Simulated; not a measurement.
The structure is an experimental refinement, used without relaxation.

Below is the log of a run of the program.

```
Ba: projections on atomic orbitals take those of the free atom 1s2 2s2 2p6 3s2 3p6 3d10 4s2 4p6 4d10 5s2 5p6 6s2, of charge +0.00 (hamiltonian.pseudopotentials.projection_atoms)
Al: projections on atomic orbitals take those of the free atom 1s2 2s2 2p6 3s2 3p1, of charge +0.00 (hamiltonian.pseudopotentials.projection_atoms)
Ge: projections on atomic orbitals take those of the free atom 1s2 2s2 2p6 3s2 3p6 3d10 4s2 4p2, of charge +0.00 (hamiltonian.pseudopotentials.projection_atoms)
H: projections on atomic orbitals take those of the free atom 1s1, of charge +0.00 (hamiltonian.pseudopotentials.projection_atoms)
LAPW: plane waves up to 8.868 Å⁻¹, error target 1.0e-3 eV per atom; small_component_spin mean_spin; H in spheres of 0.649 Å, 1 of its electrons in bands, Dirac shells []; Al in spheres of 1.077 Å, 11 of its electrons in bands, Dirac shells []; Ge in spheres of 1.263 Å, 22 of its electrons in bands, Dirac shells []; Ba in spheres of 1.263 Å, 28 of its electrons in bands, Dirac shells []
Engine: dft
Pseudopotentials: kind: all_electron
Pseudopotential: Ba, LAPW, valence charge 28, Koelling and Harmon's equation, gaussian nucleus
Pseudopotential: Al, LAPW, valence charge 11, Koelling and Harmon's equation, gaussian nucleus
Pseudopotential: Ge, LAPW, valence charge 22, Koelling and Harmon's equation, gaussian nucleus
Pseudopotential: H, LAPW, valence charge 1, Koelling and Harmon's equation, gaussian nucleus
Functional definition: PBE
  parameter kappa = 0.804
  parameter beta = 0.06672455060314922
  exchange = pbe_x(kappa = kappa, mu = beta*pi^2/3)
  correlation = pbe_c(beta = beta)
Crystal: 4 atoms, lattice volume = 85.275 Å³
Basis set: ecut = 299.59110688469946 eV, 999 PW (Γ), exchange–correlation at level 2
Bands: 38, of which v1, the nominal top of the filled ones, is band 31 counted from 1 (30 counted from 0)
Symmetry: 6 space group operations
Space group: P3m1 (ITA 156), of the structure as read, at distance tolerance 4.4e-5 Å
k-points: 50 of 384 (time reversal used)
Non-local potential: Ba, projectors of the file, none
Non-local potential: Al, projectors of the file, none
Non-local potential: Ge, projectors of the file, none
Non-local potential: H, projectors of the file, none
Initial density: superposition of atomic densities (chi_scale 0.1, normalization cell, long waves kept (reshape's long-wave potential 0.00 eV rms))
Initial wavefunctions: plane waves of lowest kinetic energy (no species holds an atomic orbital)
Functional: x = pbe(κ = 0.804, μ = 0.2195149727645171), c = pbe(β = 0.06672455060314922)
iter 1 solved again at ethr=2.32e-3 eV; its pass at ethr=1.00e-1 eV (dr2=1.44e0 eV) is discarded
SCF iter   1: F=—  HF=-285114.628521 eV  |F-HF|=—  |Δ(HF+E_count)|=         —  Δρ=3.58e-2  dr2=1.44e0  ethr=2.32e-3  ⟨swp⟩=2.0  Hψ=12649  notcnv=0
preconditioner: auto → Resta (q_TF=auto, 2.587 Å⁻¹)  ε∞=3.1  [insulator: Δε(μ)=1.054 eV  Ē_g=11.159 eV  σ=0.020 eV  W_gap=1.00  n_scr=22 (ndim 8)  ℏωp=16.1 eV  f_vac=0.000  D(μ)=0.00/eV (n_scr^D=0)  ε∞_Penn≈3.1]
SCF iter   2: F=—  HF=-285114.218134 eV  |F-HF|=—  |Δ(HF+E_count)|=   4.10e-1  Δρ=1.85e-2  dr2=4.11e-1  ethr=2.32e-3  ⟨swp⟩=3.0  Hψ=6143  notcnv=0
iter 3 solved again at ethr=1.38e-5 eV; its pass at ethr=6.62e-4 eV (dr2=8.55e-3 eV) is discarded
SCF iter   3: F=—  HF=-285114.120421 eV  |F-HF|=—  |Δ(HF+E_count)|=   9.77e-2  Δρ=3.06e-3  dr2=8.56e-3  ethr=1.38e-5  ⟨swp⟩=2.0  Hψ=10290  notcnv=0
SCF iter   4: F=—  HF=-285114.117118 eV  |F-HF|=—  |Δ(HF+E_count)|=         —  Δρ=1.83e-3  dr2=4.61e-3  ethr=1.38e-5  ⟨swp⟩=2.9  Hψ=5954  notcnv=0  defer=1
the basis was enlarged: its passes take 165.4 KiB over the memory plan, 1 of 1 planned eigensolver slots
SCF iter   5: F=—  HF=-285114.116037 eV  |F-HF|=—  |Δ(HF+E_count)|=   1.08e-3  Δρ=8.20e-4  dr2=8.78e-4  ethr=7.44e-6  ⟨swp⟩=2.0  Hψ=5838  notcnv=0
SCF iter   6: F=—  HF=-285114.116033 eV  |F-HF|=—  |Δ(HF+E_count)|=   3.31e-6  Δρ=2.65e-4  dr2=9.43e-5  ethr=1.42e-6  ⟨swp⟩=2.9  Hψ=5649  notcnv=0
SCF iter   7: F=—  HF=-285114.116081 eV  |F-HF|=—  |Δ(HF+E_count)|=   4.79e-5  Δρ=5.37e-5  dr2=3.49e-6  ethr=1.52e-7  ⟨swp⟩=3.0  Hψ=5813  notcnv=0
SCF iter   8: F=—  HF=-285114.116083 eV  |F-HF|=—  |Δ(HF+E_count)|=   2.01e-6  Δρ=1.25e-5  dr2=2.15e-7  ethr=5.63e-9  ⟨swp⟩=3.0  Hψ=5862  notcnv=0
SCF iter   9: F=-285114.116083 eV  HF=-285114.116083 eV  |F-HF|=1.02e-8  |Δ(HF+E_count)|=   8.96e-9  Δρ=4.69e-6  dr2=2.12e-8  ethr=3.46e-10  ⟨swp⟩=3.0  Hψ=5790  notcnv=0
SCF 1 converged in 9 iterations: F = -285114.116083 eV  dr2 = 2.12e-8
NSCF: frozen V_eff on 65 k-points
SCF converged after 9 iterations
Free energy (F): -285114.116083 eV
Harris-Foulkes:  -285114.116083 eV  (|F-HF|=1.02e-8)
Internal energy: -285114.116083 eV  (E = F + TS)
E sigma→0 (E₀):  -285114.116083 eV
Fermi energy:    10.134305 eV
--- Per-component energies (eV) ---
  E_band       = -3716.493735
  E_kinetic    = 300829.818261
  E_xc         = -8081.908940
  E_electrostatic = -577862.025404  (all electrons and nuclei)
  E_smearing   = -0.000000  (= −TS)
  E_closure    = 0.000000  (closes the sum)
  E_atoms      = -285098.471158  (free atoms, spherical and without spin; not in F)
  Σ components = -285114.116083   (vs F -285114.116083, Δ=0.00e0)
  Basis errors (estimates in eV, not in F): energy 5.2e-4 per atom: plane waves 4.8e-4 (2.9e-4 summed), levels above the bands 2.7e-92, relativity 6.1e-8, radial functions 4.1e-5, core shells 1.8e-9; eigenvalues (radial functions only) 9.3e-6; not estimated: angular momenta, meshes, grids; target (lapw.basis_error) 1.0e-3; muffin-tin radii H 0.649 Å, Al 1.077 Å, Ge 1.263 Å, Ba 1.263 Å
--- Forces (eV/Å), atoms counted from 1 ---
  atom   1  Ba     0.00000000     0.00000000     0.00415562
  atom   2  Al    -0.00000000     0.00000000    -0.02522273
  atom   3  Ge     0.00000000    -0.00000000    -0.06644648
  atom   4  H     -0.00000000    -0.00000000     0.08750058
  max |Σ_I F_I| component: 1.30e-5 eV/Å
--- Stress (GPa, compression-positive) ---
        1.012195       0.000000       0.000000
        0.000000       1.012195      -0.000000
        0.000000      -0.000000       0.719813
  P = ⅓ Tr σ = 0.9147 GPa (9.147 kbar)
--- Band table (eV; the first three rows and the last of 50) ---
  k-point 0: bands = ["-227.3509", "-164.4750", "-164.4683", "-164.4683", "-152.6046", "-99.7388", "-99.7388", "-99.7149", "-93.1518", "-73.2555", "-73.2515", "-73.2515", "-73.2466", "-73.2466", "-54.6231", "-54.6091", "-54.6091", "-17.4802", "-13.5183", "-13.5183", "-13.4786", "-13.4786", "-13.4754", "-2.8761", "-2.5100", "-2.5100", "0.5310", "5.4669", "9.0373", "9.3660", "9.3660", "10.9247", "13.0472", "13.0472", "14.1381", "14.1381", "14.2224", "14.2224"]
  k-point 1: bands = ["-227.3509", "-164.4750", "-164.4683", "-164.4683", "-152.6046", "-99.7388", "-99.7388", "-99.7149", "-93.1518", "-73.2555", "-73.2515", "-73.2515", "-73.2466", "-73.2466", "-54.6231", "-54.6091", "-54.6091", "-17.4793", "-13.5183", "-13.5183", "-13.4786", "-13.4786", "-13.4753", "-2.9526", "-2.5080", "-2.5080", "0.7222", "5.2435", "9.1772", "9.4388", "9.4388", "11.0169", "12.5195", "12.5195", "13.5273", "13.5273", "13.5703", "15.1897"]
  k-point 2: bands = ["-227.3509", "-164.4750", "-164.4683", "-164.4683", "-152.6046", "-99.7388", "-99.7388", "-99.7149", "-93.1518", "-73.2555", "-73.2515", "-73.2515", "-73.2466", "-73.2466", "-54.6231", "-54.6091", "-54.6091", "-17.4777", "-13.5183", "-13.5183", "-13.4787", "-13.4787", "-13.4753", "-3.0911", "-2.5038", "-2.5038", "1.1288", "4.7761", "9.5052", "9.6073", "9.6073", "11.1689", "11.9583", "11.9583", "12.8112", "12.8112", "12.9255", "16.0433"]
  k-point 49: bands = ["-227.3509", "-164.4750", "-164.4683", "-164.4683", "-152.6046", "-99.7388", "-99.7388", "-99.7149", "-93.1518", "-73.2555", "-73.2515", "-73.2515", "-73.2466", "-73.2466", "-54.6231", "-54.6092", "-54.6091", "-17.4261", "-13.5177", "-13.5161", "-13.4796", "-13.4786", "-13.4731", "-3.0417", "-2.8259", "-2.8214", "2.1496", "4.0212", "6.7304", "7.6317", "9.2982", "13.0468", "13.2082", "14.3307", "14.5459", "14.5926", "14.9830", "15.4397"]
--- Löwdin populations: 4 sites ---
  site symbol       q [e]
     0     Ba     54.2165
     1     Al     13.1700
     2     Ge     32.9372
     3      H      1.3560
  spilling = 0.003140 (of n_electrons = 102.000000)
```

The cell and starting positions:

```
CELL_PARAMETERS angstrom
4.34484 0.00000 0.00000
-2.17242 3.76274 0.00000
0.00000 0.00000 5.21606
ATOMIC_POSITIONS crystal
Ba 0.00000 0.00000 0.00000
Al 0.66667 0.33333 0.53950
Ge 0.33333 0.66667 0.45510
H 0.66667 0.33333 0.87030
```

Parts of the input that the log doesn't repeat:

```yaml
  band_path:
    path:
      - [0.0, 0.0, 0.0]
      - [0.5, 0.0, 0.0]
      - [0.3333333333, 0.3333333333, 0.0]
      - [0.0, 0.0, 0.0]
      - [0.0, 0.0, 0.5]
      - [0.5, 0.0, 0.5]
      - [0.3333333333, 0.3333333333, 0.5]
      - [0.0, 0.0, 0.5]
      - [0.5, 0.0, 0.5]
    npoints: 8
output:
  forces: true
  stress: true
  eigenvalues: true
  populations: true
  dos: { projected: true, de: 0.2, e_range: [-14, 8] }
```

(1) Write the input that produced this log.

Results:

(1) 
```yaml
crystal:
  lattice:
    - [4.3448392139, 0.0, 0.0]
    - [-2.172419607, 3.7627411346, 0.0]
    - [0.0, 0.0, 5.21606]
  atoms:
    - { symbol: Ba, position: [0.0, 0.0, 0.0] }
    - { symbol: Al, position: [0.6666666667, 0.3333333333, 0.5395] }
    - { symbol: Ge, position: [0.3333333333, 0.6666666667, 0.4551] }
    - { symbol: H, position: [0.6666666667, 0.3333333333, 0.8703] }
kpoints:
  mp_grid: { grid: [8, 8, 6] }
  band_path:
    path:
      - [0.0, 0.0, 0.0]
      - [0.5, 0.0, 0.0]
      - [0.3333333333, 0.3333333333, 0.0]
      - [0.0, 0.0, 0.0]
      - [0.0, 0.0, 0.5]
      - [0.5, 0.0, 0.5]
      - [0.3333333333, 0.3333333333, 0.5]
      - [0.0, 0.0, 0.5]
      - [0.5, 0.0, 0.5]
    npoints: 8
scf:
  occupations: { method: fermi_dirac, width: 0.02 }
hamiltonian:
  xc: pbe
  pseudopotentials: { kind: all_electron, lapw: { basis_error: 0.001 } }
output:
  forces: true
  stress: true
  eigenvalues: true
  populations: true
  dos: { projected: true, de: 0.2, e_range: [-14, 8] }
```
This is the input that was run; digits and keys that the log doesn't show could differ in an equivalent one.

Timing: the run behind this (4 atoms in its input) took 98 s (wall time) on one thread (processor not recorded). The program was a development build.
